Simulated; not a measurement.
**SnPt under changes of volume**

One of the cells (19.814 Å³/atom); the others are scaled copies at fixed shape and fractional positions:

```
CELL_PARAMETERS angstrom
4.10140 0.00000 0.00000
-2.05070 3.55192 0.00000
0.00000 0.00000 5.44050
ATOMIC_POSITIONS crystal
Pt 0.00000 0.00000 0.50000
Pt 0.00000 0.00000 0.00000
Sn 0.66667 0.33333 0.75000
Sn 0.33333 0.66667 0.25000
```

- Program: an electronic-structure code
- Functional: LDA
- Potentials or basis: all-electron LAPW, scalar-relativistic
- Cutoff: 262 eV (chosen from the basis error)
- Basis error allowed: 0.002 eV/atom
- k mesh: 8 × 8 × 5
- Occupations: fermi-dirac, width 0.05 eV
- Spin: no spin polarisation

```csv
volume (Å³/atom),energy over the lowest point (meV/atom),pressure (GPa)
18.625,25.40,9.2
19.022,?,?
19.418,0.00,1.4
19.814,0.52,-1.7
20.210,8.47,-4.6
20.607,22.96,-7.0
21.003,43.21,-9.2
```

What does the run at 19.022 Å³/atom give?

Energy over the lowest point 7.92 meV/atom; pressure 5.1 GPa.

Worked out: A Birch-Murnaghan fit of order 3 (a polynomial in V^(-2/3)) to the other rows has its minimum at 19.59 Å³/atom with B0 = V·E''(V) = 159 GPa and B' = 5.3 at fixed shape and positions, which overstates the stiffness. It gives 7.90 meV/atom at 19.022 Å³/atom, against the run's 7.92, and -dE/dV = 5.0 GPa, against 5.1.

Energies are extrapolated to zero smearing.

Time and hardware: 7 timed runs behind this (LDA single point; inputs of 4 atoms) took 11 to 15 s of wall time each (median 13 s), on 2 threads of Intel Xeon 6975P-C (Granite Rapids). Launch command: `dft run input.yaml --threads 2 --pin off --max-ram 6144MiB --backend cpu --events-out ev --progress --plain --runs-dir out`. The hosts were shared, so the times are rough. The program was a development build.
